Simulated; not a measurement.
AgSbO3 (Fd-3m) from a database of computed structures, relaxed with r2SCAN: space group Fd-3m (No. 227), cubic; a = 10.285 Å in the conventional setting, 13.60 Å³ an atom. Around Ag lie 6 O at 2.56 Å; around Sb lie 6 O at 1.97 Å; around O lie 2 Sb at 1.97 Å and 2 Ag at 2.56 Å. The primitive cell holds 20 atoms in 272.00 Å³. The values are computed, spin-unpolarised, and not measurements.

Computed values: HSE06 (4×4×4) gives a least gap of 2.11 eV, with the direct gap within 0.05 eV of it. r2SCAN's ε∞ is 4.25.

Q: What is the density?

A: The cell holds 4 Ag, 4 Sb, 12 O: M = 4×107.868 + 4×121.760 + 12×15.999 = 1110.50 u in V = 272.00 Å³. ρ = 1.66054 × M/V = 1.66054 × 1110.50/272.00 = 6.780 g/cm³, for the static r2SCAN lattice.

Q: At what wavelength does absorption set in by HSE06, excitons left aside?

A: λ = 1239.84 eV nm/E: 588 nm for the least gap. The direct edge lies in the visible range.

Q: What refractive index and reflectivity at normal incidence follow, below the gap and above the phonons?

A: n = √4.25 = 2.062; R = ((n − 1)/(n + 1))² = (1.062/3.062)² = 12.0 % a face.

No spin-orbit coupling is included; it can move band edges with weight on the heavy atoms by tenths of an eV.

For a response run the program warns that the ground state's bands aren't all converged, so ε∞ carries an extra error.

Time and hardware: 5 timed runs behind this (inputs of 20 atoms) needed 23 s to 4.3 min of wall time each (median 35 s), on one NVIDIA H100 GPU, with 2 threads of AMD EPYC 7R13 (Zen 3). For example: r2SCAN relaxation, 35 s; HSE06 single point, 4.3 min. The times give a sense of scale, and aren't a controlled comparison. The hosts were shared, and the program was a development build.
